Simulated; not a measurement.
Below is a relaxed structure of Ta2O3. It was relaxed at this level from a Materials Project cell.

Theory: DFT PBE, scalar-relativistic, plane waves, PAW. Cutoff 420 eV, Γ-centred mesh, Gaussian smearing, no spin polarisation.

```
Ta O
1.0
     5.95962   -1.41575    0.00000
     5.95962    1.41575    0.00000
    -3.08775    0.00000    6.93159
Ta O
4 6
Direct
  0.16399 0.16399 0.34409
  0.83601 0.83601 0.65591
  0.34024 0.34024 0.14314
  0.65976 0.65976 0.85686
  0.13834 0.13834 0.05553
  0.86166 0.86166 0.94447
  0.18575 0.18575 0.65310
  0.81425 0.81425 0.34690
  0.47327 0.47327 0.70880
  0.52673 0.52673 0.29120
```

Energies over the elements count from the elements' standard structures at the same level (O₂ as a molecule), with no fitted energy shifts.

**Question.** Find its symmetry and describe it.

**Answer.** C2/m (No. 12). Conventional cell: a = 11.919 Å, b = 2.832 Å, c = 7.588 Å, β = 114.0°. Ta on its first site is surrounded by 3 O at 2.08 Å, 3 O at 2.25–2.28 Å, 4 Ta at 2.80–2.83 Å and 1 Ta at 3.06 Å; around Ta on its second site lie 6 O at 2.04–2.22 Å, 4 Ta at 2.75–2.83 Å and 1 Ta at 3.06 Å; around O on its first site lie 4 Ta at 2.08–2.22 Å; O on its second site is surrounded by 5 Ta at 2.21–2.28 Å; 1 more site not described.

**Question.** What is its formation energy per atom?

**Answer.** −2.17 eV/atom. A negative formation energy is needed for stability but isn't enough: competing phases decide.

**Question.** Is it a metal?

**Answer.** It can't be told: the gap on the 14×14×6 mesh is only 0.04 eV.

The last run used a 14×14×6 mesh (in the run's order of axes) for its 10-atom cell and Gaussian smearing of 0.10 eV. These runs have no spin–orbit coupling, which can matter for Ta. A gap this small is below the smearing, so the run can't tell it from none. A structure relaxed within its symmetry needn't be a true minimum.

Wall time of the runs with 10 atoms in the input, where recorded: PBE single point, 18 s; PBE cell relaxation (2 runs), 9 to 14 min each. They ran on one thread of Intel Xeon Platinum 8259CL (Skylake/Cascade Lake). Launch command: `dft run input.yaml --threads 1 --pin off --max-ram 2560MiB --backend cpu --events-out ev --progress --plain --runs-dir out`. This isn't a like-for-like benchmark. The hosts were shared, and the program was a development build.
